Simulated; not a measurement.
## SiO2: energy along a strain

SiO2, R32, a = 7.995 Å, c = 7.862 Å. This isn't the usual stable structure of the compound. The program: PBEsol, PAW, 420 eV, Γ-centred 6×6×6 mesh on 9 atoms, Gaussian smearing 0.05 eV; no spin polarisation. Cell vectors (Å): 3.997 2.308 2.621; -3.997 2.308 2.621; 0.000 -4.616 2.621. The cell is strained by x per cent times the pattern (0 1 0 0 0 0) in the order xx yy zz yz xz xy (engineering shears), with fractional coordinates held. y is the free energy over the start, V0 = 16.118 Å³/atom.

```tsv
x (%)	y (meV/atom)
-4.00	25.55
-3.00	14.09
-2.00	6.14
-1.00	1.51
0.00	0.00
1.00	1.42
2.00	5.61
3.00	?
3.50	16.72
4.00	21.63
```

Task: Fit y = c2 x² + c3 x³ to the other rows, get the stiffness along the pattern, and predict the missing energy.

Result: Least squares on the rows shown. y = 1.4736 x² − 0.030733 x³. The clamped-ion stiffness p·C·p = 2 × 14.74 eV × 160.2 / 16.118 Å³ = 293 GPa, which is C22 in these axes. At x = 3.00 the fit asked for gives 12.43 meV/atom. The run gave 12.40 meV/atom, so the fit is 0.03 meV/atom too high, within twice the rms miss on the fitted rows (0.02 meV/atom).

Cost: 10 runs of about 3.2 core-minutes in all, on Intel Xeon (Ice Lake) (shared hosts).